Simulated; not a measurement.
# YHSe: distorted cells

The calculation used DFT PBEsol, scalar-relativistic, plane waves, PAW.

Plane waves to 420 eV, a k mesh through Γ of 9×9×8 on the computed 3-atom cell and Gaussian smearing (0.02 eV); no spin polarisation.

Reference cell:

```xyz
3
Lattice="3.8409 0.0000 0.0000 -1.9205 3.3263 0.0000 0.0000 0.0000 3.9155" Properties=species:S:1:pos:R:3 pbc="T T T"
Y     0.0000    0.0000    0.0000
H     0.0000    2.2176    0.0000
Se    1.9205    1.1088    1.9578
```

Each variant moves atoms of this cell by the vectors given, if any (Å), and then applies a symmetric strain (tensor components, Cartesian axes). The reference cell isn't relaxed at this level. Energies are per atom at zero smearing, counted from the lowest variant. Pressure is positive in compression.

1. strain (xx yy zz yz xz xy, %) 3.28 3.28 6.28 0.00 0.00 0.00; moves: Y1 (0.000, 0.000, -0.078); H2 (0.000, 0.000, 0.067); Se3 (0.000, 0.000, 0.011)
2. strain (xx yy zz yz xz xy, %) -0.09 -0.09 -1.59 0.00 0.00 0.00
3. strain (xx yy zz yz xz xy, %) 1.73 1.73 10.73 0.00 0.00 0.00
4. no strain; moves: H2 (0.000, 0.150, 0.000)
5. no strain; moves: Se3 (0.000, 0.090, 0.000)

```tsv
result	ΔE (meV/atom)	P (GPa)	largest force (eV/Å)	gap on mesh (eV)
A	18.4	-3.10	0.53	1.51
B	11.5	-3.22	0.47	1.40
C	156.4	-10.71	0.00	1.93
D	118.2	-10.37	0.27	1.66
E	0.0	-2.00	0.00	1.25
```

(1) Which variant gave which result?

An odd mesh misses points on the zone edge, so a gap read on it can be too wide.

## Answers

(1) A is 4, B is 5, C is 3, D is 1, E is 2. The pressure falls as the cell grows: from the smallest volume to the largest the variants are 2, 4, 5, 1, 3.

Cost: 5 timed runs behind this (PBEsol single point; inputs of 3 atoms) needed 4.3 to 9.6 s of wall time each (median 7.5 s), on one thread (processor not recorded). The program was a development build.
